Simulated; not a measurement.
The system is SnS2 (Berndtite-2T).

```xyz
3
Lattice="3.6390 0.0000 0.0000 -1.8195 3.1515 0.0000 0.0000 0.0000 5.8680" Properties=species:S:1:pos:R:3 pbc="T T T"
Sn    0.0000    0.0000    0.0000
S     1.8195    1.0505    4.4010
S     0.0000    2.1010    1.4670
```

Base run:

```yaml
Program: an electronic-structure code
Functional: PBE
Potentials_or_basis: built-in PAW
Cutoff: 500 eV
Density_cutoff: 2000 eV
k_mesh: 8 × 8 × 5
Occupations: fermi-dirac, width 0.05 eV
Spin: no spin polarisation
```

Its results: band gap on the k mesh 1.46 eV, indirect (least direct gap 1.95 eV); pressure 4.3 GPa; largest force 0.247 eV/Å.

Question: The run is repeated on the same cell with these changes: functional from PBE to exchange-only PBE; cutoff from 500 eV to 420 eV (not typed: the program's choice for these potentials). What comes out?

Answer: Band gap on the k mesh 1.48 eV, indirect (least direct gap 1.96 eV); pressure 15.3 GPa; largest force 0.984 eV/Å.

Caveats: spin-orbit coupling is left out, which moves the levels of the heavy elements; odd divisions of the mesh miss points on the zone boundary, where band edges often lie, so the gap on the mesh can be too wide (some runs); this functional lacks dispersion, which binds the layers, so the pressure and a relaxed spacing across them are unreliable (some runs); so large a pressure means that the cell lies far from this level's equilibrium, or that cutoff or potentials fall short (some runs); the PAW data sets come from PBE, with cores solved anew for the run's functional, which leaves a small shift of forces and pressure (some runs).

A k mesh can miss the band edges.

Of two timed runs behind this (inputs of 3 atoms), the shorter needed 1.9 s of wall time and the longer 3.7 s, on 2 threads of Intel Xeon at 2.6 GHz (Ice Lake). Of these: PBE single point, 1.9 s. Launch command: `dft run input.yaml --threads 2 --pin off --max-ram 5120MiB --backend cpu --events-out ev --progress --plain --runs-dir out`. The hosts were shared with other jobs. The program was a development build.
